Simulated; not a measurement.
EuSi2Pd2:

```
CELL_PARAMETERS angstrom
-2.11839 2.11839 4.97638
2.11839 -2.11839 4.97638
2.11839 2.11839 -4.97638
ATOMIC_POSITIONS crystal
Eu 0.00000 0.00000 0.00000
Pd 0.75000 0.25000 0.50000
Pd 0.25000 0.75000 0.50000
Si 0.37845 0.37845 0.00000
Si 0.62155 0.62155 0.00000
```

The cell is a database's computed one.

Base run:

- Program: an electronic-structure code
- Functional: PBEsol
- Potentials or basis: built-in PAW
- Cutoff: 420 eV
- Density cutoff: 1680 eV
- k mesh: 9 × 9 × 9
- Occupations: fermi-dirac, width 0.05 eV
- Spin: collinear spin, ferromagnetic start
- Starting moments: [7.0, 0.0, 0.0, 0.0, 0.0] μB

Its results: band gap on the k mesh none (metal or under the smearing width); pressure -3.8 GPa; net moment 6.81 μB per cell; site moments Eu +6.62; Pd +0.01; Si -0.01 μB; largest force 0.066 eV/Å.

Question: The run is repeated on the same cell with these changes: functional from PBEsol to LDA. What comes out?

Answer: Band gap on the k mesh none (metal or under the smearing width); pressure -7.0 GPa; net moment 6.81 μB per cell; site moments Eu +6.62; Pd +0.01; Si -0.00 μB; largest force 0.202 eV/Å.

LDA binds more tightly than PBEsol, so the same cell stands under less pressure.

Caveats: spin-orbit coupling is left out, which moves the levels of the heavy elements; without U or exact exchange the f levels are misplaced, which can close gaps and shift moments and volumes; the PAW data sets come from PBE, with cores solved anew for the run's functional, which leaves a small shift of forces and pressure; the density of states is complete only up to the lowest level of the last band computed (some runs).

Not every run made on this cell is shown here.

Of two timed runs behind this (inputs of 5 atoms), the shorter took 32 s of wall time and the longer 49 s, on 2 threads of Arm Neoverse V1 or Intel Xeon Platinum 8488C (Sapphire Rapids). Among them: PBEsol single point, 32 s. Launch command: `dft run input.yaml --threads 2 --pin off --max-ram 5632MiB --backend cpu --events-out ev --progress --plain --runs-dir out`. The hosts were shared, so the times are rough. The program was a development build.
